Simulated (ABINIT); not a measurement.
# TaS2 in ABINIT: convergence with smearing width

Input of the first run (smearing width 0.272 eV); the others differ in this setting and in those tied to it:

run.abi

```
# Pseudopotentials
pp_dirpath "./"
pseudos "Ta.GGA_PBE-JTH.xml, S.GGA_PBE-JTH.xml"

# Structure
acell 3*1.0 Angstrom
rprim
     3.3500000000     0.0000000000     0.0000000000
    -1.6750000000     2.9011851027     0.0000000000
     0.0000000000     0.0000000000     5.8600000000
ntypat 2
znucl 73 16
natom 3
typat 1 2 2
xred
     0.0041220000     0.0003100000     0.0021190000
     0.6660240000     0.3321890000     0.7485360000
     0.3246580000     0.6644960000     0.2458150000
chkprim 0
chksymtnons 0
tolsym 1.0e-6

# Plane-wave basis
ecut 544.227725 eV
pawecutdg 40.0
pawxcdev 0

# k points
kptopt 1
ngkpt 8 8 4
nshiftk 1
shiftk 0.0 0.0 0.0

# Exchange and correlation
ixc 11

# Bands and occupations
nband 17
occopt 7
tsmear 0.00999582

# SCF cycle
nstep 100
tolvrs 1.0e-9

# Output
iomode 3
prtwf 0
prtden 0
prteig 0
prtebands 0
enunit 2
```

Potentials or basis: JTH PAW PBE v2.0.

Command:

```bash
$ abinit run.abi > log 2>&1
```

The cell isn't the ideal one: atoms moved at random, drawn with an rms of 0.05 Å.

Hardware: 1 thread of Arm Neoverse V1, with other jobs on the host.

**Question.** The values tried are 0.272 eV, 0.2 eV, 0.136 eV, 0.1 eV, 0.05 eV, 0.025 eV, 0.01 eV, loosest first. From which on does the largest force stay within 0.005 eV/Å of the tightest run that finished?

**Answer.** From 0.2 eV on.

```tsv
smearing width	energy less the tightest run, at zero smearing (meV/atom)	pressure (GPa)	largest force (eV/Å)	SCF cycles	CPU time (s)	peak memory (GiB)
0.272 eV	-3.63	9.92	1.759	15	150	0.22
0.2 eV	-2.44	9.87	1.765	15	140	0.22
0.136 eV	-1.33	9.84	1.767	15	140	0.22
0.1 eV	-0.66	9.83	1.767	15	150	0.22
0.05 eV	-0.05	9.81	1.764	15	150	0.22
0.025 eV	0.00	9.80	1.764	15	150	0.22
0.01 eV	0.00	9.80	1.768	15	150	0.22
```

Against the tightest run, the energy stays within 1 meV/atom from 0.1 eV on; the pressure stays within 0.1 GPa from 0.2 eV on. Narrower smearing needs a denser k mesh, so at a fixed mesh the narrowest width isn't the most accurate. The tightest run that finished is the yardstick and may itself not be fully converged.

Spin-orbit coupling is left out, which matters for the levels of Ta.
